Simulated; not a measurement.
How much do the gradients of KNaSiF₆ depend on the method?

Cell: a COD entry, ions relaxed with PBE at fixed cell.

Space group Pnma (No. 62); a = 9.3246, b = 5.4992, c = 9.7892 Å.

| site | Wyckoff | site symmetry | x | y | z |
| --- | --- | --- | --- | --- | --- |
| K | 4c | .m. | 0.5204 | 0.2500 | 0.1758 |
| Na | 4c | .m. | 0.3726 | 0.2500 | 0.5527 |
| Si | 4c | .m. | 0.2309 | 0.2500 | 0.9210 |
| F13 | 8d | 1 | 0.3273 | 0.4712 | 0.0037 |
| F21 | 8d | 1 | 0.1307 | 0.0285 | 0.8458 |
| F29 | 4c | .m. | 0.1102 | 0.2500 | 0.0561 |
| F33 | 4c | .m. | 0.3499 | 0.2500 | 0.7886 |

One atom of each set is listed.

First run. The numbers come from a DFT calculation (PBE, plane waves and PAW, scalar-relativistic, 420 eV cutoff, Γ-centred 3×5×3 k-points, Fermi–Dirac smearing 0.02 eV).

| site | V_zz (10²¹ V/m²) | η |
| --- | --- | --- |
| K | -1.14 | 0.75 |
| Na | -0.51 | 0.70 |
| Si | 0.45 | 0.52 |
| F13 | 11.31 | 0.09 |
| F21 | 11.69 | 0.01 |
| F29 | 10.94 | 0.05 |
| F33 | 12.14 | 0.06 |

Second run. The same atoms and settings, except that the functional is r2SCAN and the cutoff is 500 eV.

**Question.** What does the second run give?

**Answer.** 

```csv
site,V_zz,η,change of V_zz
K,-1.24,0.75,-0.10
Na,-0.58,0.70,-0.07
Si,0.46,0.51,+0.01
F13,11.41,0.09,+0.10
F21,11.69,0.00,0.00
F29,10.94,0.05,0.00
F33,12.17,0.06,+0.03
```

The largest change of V_zz is on K, from -1.14 to -1.24. In per cent, |V_zz| changes by +9 on K, +14 on Na, 0 to +1 on F (all sites that start above 0.5).

For the second run: The largest force is 0.5 eV/Å, so the atoms aren't at the calculated equilibrium and relaxing them would move these values.

Of two timed runs behind this (inputs of 36 atoms), the shorter needed 4.1 min of wall time and the longer 8.8 min, on one thread of Arm Neoverse V1. Launch command: `dft run input.yaml --threads 1 --pin off --max-ram 3072MiB --backend cpu --events-out ev --progress --plain --runs-dir out`. The hosts were shared with other jobs. The program was a development build.
